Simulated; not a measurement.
# Electric field gradients in Ca3BiN

```
Ca Bi N
1.0
     4.88840    0.00000    0.00000
     0.00000    4.88840    0.00000
     0.00000    0.00000    4.88840
Ca Bi N
3 1 1
Cartesian
  0.0000 2.4442 2.4442
  2.4442 0.0000 2.4442
  2.4442 2.4442 0.0000
  0.0000 0.0000 0.0000
  2.4442 2.4442 2.4442
```

Atom numbers follow the list: Ca1, Ca2, Ca3, Bi4, N5.

The cell is COD entry 1527230, as deposited and not checked against the literature; nothing was relaxed.

Levels of theory: DFT, PBE, all-electron PAW with datasets made for the crystal, scalar-relativistic; DFT, PBE, PAW with the program's default frozen-core files, scalar-relativistic.

For the crystal-made all-electron datasets (AE datasets): a Γ-centred 5×5×5 k mesh, Fermi–Dirac smearing of 0.01 eV, cutoff 260 eV (chosen by the program for this cell), no spin polarisation. PAW takes a cutoff of 420 eV at this cell. The runs share mesh, smearing and spin set-up.

No spin–orbit coupling: at heavy atoms the gradients can be off by tens of per cent for that reason.

Vzz is the principal value of largest size of the traceless field-gradient tensor, in 10²¹ V/m², and η = (Vxx − Vyy)/Vzz with |Vzz| ≥ |Vyy| ≥ |Vxx|.

Task: Give the field gradient at each independent site.

Result: 
| site | site symmetry | Vzz (η), AE datasets | Vzz (η), PAW |
| --- | --- | --- | --- |
| Ca1 | 4/mm.m | -8.80 (η = 0.00) | -8.83 (η = 0.00) |
| Bi4 | m-3m | 0 (under 0.004) | 0 (under 0.004) |
| N5 | m-3m | 0 (under 0.004) | 0 (under 0.004) |

Task: Taking Q(Ca-43) = -0.0408 b, what quadrupole coupling constant follows at Ca1 from AE datasets?

Result: Cq = eQVzz/h = 24.180 MHz × -0.0408 × (-8.80) = 8.68 MHz.

Run times: of two timed runs behind this (inputs of 5 atoms), the shorter took 24 s of wall time and the longer 31 s, on 2 threads (processor not recorded). The program was a development build.
